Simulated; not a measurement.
Molecular dynamics on a 1×1×1 supercell (3 atoms) of CdBr2 (R-3m), relaxed with r2SCAN+rVV10. Forces come from r2SCAN: constant energy and volume (NVE), velocities drawn at 1000 K, steps of 1.5 fs. Computed, non-magnetic; the trajectory is short and the cell small, so nothing here is a converged average.

```yaml
crystal:
  lattice:
    - [1.9905408214, 1.149239279, 6.282793985]
    - [-1.9905408214, 1.149239279, 6.282793985]
    - [0.0, -2.2984785581, 6.282793985]
  atoms:
    - { symbol: Cd, position: [0.0, 0.0, 0.0] }
    - { symbol: Br, position: [0.250247775, 0.250247775, 0.250247775] }
    - { symbol: Br, position: [0.749752225, 0.749752225, 0.749752225] }
kpoints:
  mp_grid: { grid: [4, 4, 4] }
hamiltonian:
  xc: r2scan
scf:
  occupations: { method: fermi_dirac, width: 0.086 }
md:
  ensemble: nve
  temperature: 1000
  timestep: 1.5
  n_steps: 40
  initial_velocities: maxwell_boltzmann
  seed: 1282
```

Run as `dft run input.yaml --threads 4 --pin off --max-ram 3686MiB --backend cpu --events-out ev --progress --plain --runs-dir out`. It took 100 s on 4 threads of Arm Neoverse V1 (shared host); peak host memory 0.59 GiB.

| step | t (fs) | T (K) | free energy F from step 0 (meV/atom) | kinetic energy (meV/atom) | largest force (eV/Å) |
| --- | --- | --- | --- | --- | --- |
| 0 | 0 | 1000 | 0.0 | 86.2 | 0.01 |
| 1 | 1.5 | 999 | 0.1 | 86.1 | 0.04 |
| 2 | 3 | 996 | 0.3 | 85.8 | 0.07 |
| 3 | 4.5 | 992 | 0.7 | 85.5 | 0.11 |
| 4 | 6 | 985 | 1.3 | 84.9 | 0.15 |
| 5 | 7.5 | 977 | 2.0 | 84.2 | 0.18 |
| 6 | 9 | 967 | 2.8 | 83.3 | 0.22 |
| 7 | 10.5 | 955 | 3.8 | 82.3 | 0.26 |
| 8 | 12 | 942 | 5.0 | 81.2 | 0.30 |
| 9 | 13.5 | 927 | 6.3 | 79.9 | 0.34 |
| 10 | 15 | 910 | 7.7 | 78.4 | 0.38 |
| 11 | 16.5 | 892 | 9.3 | 76.9 | 0.42 |
| 12 | 18 | 872 | 11.0 | 75.2 | 0.47 |
| 13 | 19.5 | 851 | 12.8 | 73.3 | 0.51 |
| 14 | 21 | 828 | 14.8 | 71.4 | 0.55 |
| 15 | 22.5 | 805 | 16.8 | 69.3 | 0.59 |
| 16 | 24 | 780 | 19.0 | 67.2 | 0.63 |
| 17 | 25.5 | 754 | 21.2 | 65.0 | 0.68 |
| 18 | 27 | 727 | 23.5 | 62.7 | 0.72 |
| 19 | 28.5 | 700 | 25.9 | 60.3 | 0.76 |
| 20 | 30 | 672 | 28.3 | 57.9 | 0.80 |
| 21 | 31.5 | 644 | 30.7 | 55.5 | 0.84 |
| 22 | 33 | 615 | 33.2 | 53.0 | 0.88 |
| 23 | 34.5 | 587 | 35.6 | 50.6 | 0.91 |
| 24 | 36 | 559 | 38.0 | 48.1 | 0.95 |
| 25 | 37.5 | 531 | 40.4 | 45.8 | 0.98 |
| 26 | 39 | 504 | 42.8 | 43.4 | 1.01 |
| 27 | 40.5 | 477 | 45.0 | 41.1 | 1.04 |
| 28 | 42 | 452 | 47.2 | 39.0 | 1.07 |
| 29 | 43.5 | 428 | 49.3 | 36.9 | 1.10 |
| 30 | 45 | 405 | 51.3 | 34.9 | 1.12 |
| 31 | 46.5 | 384 | 53.1 | 33.1 | 1.13 |
| 32 | 48 | 364 | 54.8 | 31.4 | 1.15 |
| 33 | 49.5 | 346 | 56.3 | 29.8 | 1.16 |
| 34 | 51 | 330 | 57.7 | 28.5 | 1.17 |
| 35 | 52.5 | 316 | 58.9 | 27.3 | 1.17 |
| 36 | 54 | 304 | 60.0 | 26.2 | 1.18 |
| 37 | 55.5 | 294 | 60.8 | 25.4 | 1.17 |
| 38 | 57 | 286 | 61.5 | 24.7 | 1.17 |
| 39 | 58.5 | 280 | 62.1 | 24.1 | 1.16 |
| 40 | 60 | 276 | 62.4 | 23.8 | 1.15 |

The temperature goes from 1000 K to 276 K in 60 fs. The atoms start on their lattice sites with kinetic energy alone, so much of it first passes into potential energy. The conserved energy stays within 0.02 meV an atom. By the last step the atoms have moved 0.20 Å in the root mean square, the drift of the whole cell taken out, 0.25 Å at most.

Positions (Å) and forces (eV/Å) at step 40:
```
Cd  -0.031   0.153  -0.029    -0.226  -0.930   0.631
Br   0.198  -0.169   4.693    -0.104   0.811  -0.374
Br  -0.155  -0.047  14.196     0.331   0.119  -0.257
```
